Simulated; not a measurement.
# Varying the input for ZnNi

The reference input for the program (plane-wave DFT with PAW):

```yaml
crystal:
  lattice:
    - [2.7541809127, 0.0, 0.0]
    - [0.0, 2.7541809127, 0.0]
    - [0.0, 0.0, 3.214]
  atoms:
    - { symbol: Zn, position: [0.5, 0.5, 0.5] }
    - { symbol: Ni, position: [0.0, 0.0, 0.0] }
basis:
  ecutwfc: 420
kpoints:
  mp_grid: { grid: [6, 6, 4] }
hamiltonian:
  xc: pbe
scf:
  occupations: { method: gaussian, width: 0.1 }
output:
  forces: true
  stress: true
  eigenvalues: true
```

Command:

```bash
dft run input.yaml --threads 1 --pin off --max-ram 1331MiB --backend cpu --events-out ev --progress --plain --runs-dir out
```

The run converges in 6 SCF iterations on 30 irreducible k-points: pressure -1.54 GPa, no gap.

Settings here are deliberately varied, not converged. Each trial's input is given as a difference from the reference's; energies are extrapolated to zero smearing where there is one, and pressure is positive in compression.

Trial 1:

```diff
 basis:
-  ecutwfc: 420
+  ecutrho_ratio: 5
 kpoints:
-  mp_grid: { grid: [6, 6, 4] }
+  mp_grid: { kspacing: 0.88 }
 hamiltonian:
+  hubbard: { sites: [{ species: Zn, l: d, u: 8.5, j: 0.46 }] }
+  dispersion: d3bj
+  pseudopotentials: { kind: paw, source: dft }
 scf:
-  occupations: { method: gaussian, width: 0.1 }
+  occupations: { method: methfessel_paxton, width: "0.01 Ry" }
+  lower_state_search: standard
```

The run converges in 9 SCF iterations on 6 irreducible k-points: at 920 eV, the cutoff that these potentials take when none is typed, pressure -5.80 GPa, no gap, on another set of potentials (valence electrons Zn 20, Ni 18; in the reference Zn 12, Ni 18). It warns that the count of filled bands differs between k-points. Under a U the state reached may not be the lowest.

Trial 2 (volume scaled):

```diff
 crystal:
   lattice:
-    - [2.7541809127, 0.0, 0.0]
-    - [0.0, 2.7541809127, 0.0]
-    - [0.0, 0.0, 3.214]
+    - [2.934861341, 0.0, 0.0]
+    - [0.0, 2.934861341, 0.0]
+    - [0.0, 0.0, 3.424845589]
   atoms:
-    - { symbol: Ni, position: [0.0, 0.0, 0.0] }
+    - { symbol: Ni, position: [0.0, 0.0, 0.0], spin: -0.5 }
 basis:
-  ecutwfc: 420
+  ecutwfc: "36 Ry"
 kpoints:
-  mp_grid: { grid: [6, 6, 4] }
+  mp_grid: { grid: [4, 4, 2] }
 hamiltonian:
+  dispersion: d4
 scf:
-  occupations: { method: gaussian, width: 0.1 }
+  occupations: { method: cold, width: 0.0079 }
+  lower_state_search: "off"
+  max_iter: 80
+  convergence: { dr2_threshold: "1e-8 eV" }
 output:
+  populations: true
+magnetization:
+  spin_polarized: true
```

The run converges in 24 SCF iterations on 12 irreducible k-points: pressure -20.31 GPa, no gap, cell moment -0.31 μB. It warns that the state wasn't tested for a lower one; that the SCF threshold is loose for the stress.

Wall time of the runs with 2 atoms in the input: PBE single point, 1.8 s; PBE+D3(BJ)+U single point, 3.6 s; PBE+D4 single point, 5.8 s. They ran on one thread (processor not recorded). The times give a sense of scale, and aren't a controlled comparison. The program was a development build.
